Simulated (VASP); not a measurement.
Crystal: PbO (Litharge).

```
Pb O
1.0
     3.99000    0.00000    0.00000
     0.00000    3.99000    0.00000
     0.00000    0.00000    5.01000
Pb O
2 2
Direct
  0.50000 0.00000 0.76000
  0.00000 0.50000 0.24000
  0.50000 0.50000 0.00000
  0.00000 0.00000 0.00000
```

Base run:

| Item | Value |
| --- | --- |
| Program | VASP 6.6.1 |
| Functional | r2SCAN-EpsX |
| Potentials or basis | VASP PAW PBE potentials, release 64 (Pb_d, O) |
| Cutoff | 520 eV |
| k mesh | 6 × 6 × 4 |
| Occupations | gaussian, width 0.02 eV |
| Spin | no spin polarisation |

Its results: band gap on the k mesh 2.20 eV, indirect (least direct gap 3.52 eV); pressure -1.4 GPa; largest force 0.576 eV/Å.

Problem. After a change of settings the same cell gave: band gap on the k mesh 1.65 eV, indirect (least direct gap 3.01 eV); pressure -0.5 GPa; largest force 0.550 eV/Å. Which change was it?
A. functional from r2SCAN-EpsX to PBE0
B. functional from r2SCAN-EpsX to HSE03
C. functional from r2SCAN-EpsX to HSE06

Solution. B.

Caveats: the PAW data sets were made with another functional, which shifts forces and pressure a little; spin-orbit coupling is left out, which as a rule narrows the gap of such compounds by several tenths of an eV.

Wall-clock times with 4 atoms in the input: HSE03 band structure, 53 min; PBE0 band structure, 53 min; HSE06 band structure, 54 min; r2SCAN-EpsX band structure, 59 min; HSE06 single point with spin-orbit coupling, 87 min. They ran on 4 MPI ranks of AMD EPYC 9R45 (Zen 5). Each time covers all that its run computed. The hosts were shared with other jobs.
